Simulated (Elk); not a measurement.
Runs of Elk 11.2.3 (patched build) on SrCl2. Symmetry: Fm-3m, No. 225, cubic system. Conventional cell: a = 6.977 Å, b = 6.977 Å, c = 6.977 Å, α = 90.00°, β = 90.00°, γ = 90.00°. Sr (site symmetry m-3m) has 8 Cl at 3.02 Å as nearest neighbours. Around Cl (site symmetry -43m) lie 4 Sr at 3.02 Å. 

```csv
task,level,potentials or basis,muffin-tin radii,gmaxvr,lmaxapw,nxlo,lorbcnd,rgkmax,gap on the mesh (eV),V0 of scaled cells (Å³/atom),B0 (GPa)
equation of state,PBEsol,APW+lo converged,"Sr 2.6, Cl 2.2 bohr",20,10,2,yes,10,-,27.47,38
band structure,PBEsol,APW+lo,"Sr 2.6, Cl 2.2 bohr",14,9,-,-,8,5.19,-,-
single point,PBEsol,APW+lo converged,"Cl 2.2, Sr 2.6 bohr",20,10,2,yes,10,5.18,-,-
band structure,LDA,APW+lo,"Sr 2.6, Cl 2.2 bohr",14,9,-,-,8,(a),-,-
equation of state,PBEsol,APW+lo converged,"Cl 2.2, Sr 2.6 bohr",20,10,2,yes,10,-,27.47,38
```

Alike in all rows: no spin polarisation; cell as given; k mesh 7 × 7 × 7; smearing fermi-dirac 0.05 eV.

Q: Fill in the values left out.

A: (a) 4.92.

Caveats: an odd mesh through Γ misses points on the zone boundary, where band edges often lie (some runs).

A k mesh can miss the band edges, and the runs leave out spin-orbit coupling on Sr.

Not every run made on this cell is shown here.

Wall-clock times with 3 atoms in the input: LDA band structure, 12 s on 4 threads; PBEsol band structure, 12 s on 4 threads; PBEsol single point, 20 s on 8 threads; PBEsol equation of state (2 runs), 5 to 13 min each on 4 to 8 threads. They ran on various AMD EPYC and Arm Neoverse processors. Each time covers all that its run computed. The hosts were shared, so the times are rough.
